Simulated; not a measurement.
# SiO2: element swaps in one structure

An exercise on one series of results from a longer session: the logs are not shown, and one member is left open.

Program: an electronic-structure code. Level of theory: DFT r2SCAN, scalar-relativistic, plane waves, PAW. These are calculated values, not measurements.

## The system as given

The structure is tetragonal, space group I-42d (No. 122). Conventional cell: a = 4.949 Å, b = 4.949 Å, c = 7.318 Å, α = 90.00°, β = 90.00°, γ = 90.00°. Around Si (site symmetry -4) lie 4 O at 1.61 Å. O (site symmetry 2) is surrounded by 2 Si at 1.61 Å.

Structure file:

```xyz
6
Lattice="-2.4744 2.4744 3.6589 2.4744 -2.4744 3.6589 2.4744 2.4744 -3.6589" Properties=species:S:1:pos:R:3 pbc="T T T"
Si    0.0000    0.0000    0.0000
Si    0.0000    2.4744    1.8295
O     0.4823    1.2372    0.9147
O     1.2372    2.9567    2.7442
O    -1.2372    1.9921    2.7442
O    -0.4823    3.7116    0.9147
```

It goes back to an entry of the Materials Project, which need not be the stable form.

It is the result of an earlier relaxation at this level (volume 14.93 Å³/atom; gap on the mesh: 6.55 eV).

The first run:

input.yaml reads:

```yaml
crystal:
  lattice:
    - [-2.949054549, 2.949054549, 4.3608197148]
    - [2.949054549, -2.949054549, 4.3608197148]
    - [2.949054549, 2.949054549, -4.3608197148]
  atoms:
    - { symbol: Si, position: [0.0, 0.0, 0.0] }
    - { symbol: Si, position: [0.75, 0.25, 0.5] }
    - { symbol: S, position: [0.375, 0.2224564639, 0.3474564639] }
    - { symbol: S, position: [0.9724564639, 0.625, 0.8474564639] }
    - { symbol: S, position: [0.7775435361, 0.125, 0.1525435361] }
    - { symbol: S, position: [0.875, 0.0275435361, 0.6525435361] }
basis:
  ecutwfc: 500
kpoints:
  mp_grid: { grid: [4, 4, 4] }
hamiltonian:
  xc: r2scan
scf:
  occupations: { method: gaussian, width: 0.1 }
output:
  forces: true
  stress: true
  eigenvalues: true
```

Run with:

```
$ dft run input.yaml --threads 1 --pin off --max-ram 2560MiB --backend cpu --events-out ev --progress --plain --runs-dir out
```

Steps of the session up to this table: A first look at the start (SiS2); Coarse relaxation (SiS2); Relaxing cell and atoms (SiS2); Band edges over the zone (SiS2).

One of the session's tables, all rows but one given; the rest of the session is left out.

Lengths are those of the vectors of the cell that was run:

```
   swap  volume (Å³/atom)  a (Å)  b (Å)  c (Å)  ΔH_f (eV/atom)
   none             14.93  5.063  5.063  5.063          -3.016
Si → Zr             30.83  6.400  6.400  6.400          -3.354
Si → Hf                 ?      ?      ?      ?               ?
  O → S             22.40  5.865  5.865  5.865          -0.739
```

Q: Estimate the row for Si → Hf from the others.

As computed: volume (Å³/atom): 30.00; a (Å): 6.339; b (Å): 6.339; c (Å): 6.339; ΔH_f (eV/atom): -3.409. In the column «volume (Å³/atom)» it lies between O → S (22.40) and Si → Zr (30.83).

Lengths are those of the computed cell. Formation energies count from the elements' standard states in the same functional (gases as molecules), at zero temperature and without zero-point motion. Rows of earlier swaps come from the sessions before.

Time and hardware: 9 of the runs behind this (inputs of 6 atoms) took 6.7 s to 1.8 min of wall time each (median 54 s), on one thread of Intel Xeon Platinum 8488C (Sapphire Rapids). Of these: r2SCAN single point, 6.7 s; r2SCAN cell relaxation (4 runs), 54 s to 1.8 min each. The times give a sense of scale, and aren't a controlled comparison. The hosts were shared with other jobs. The program was a development build.
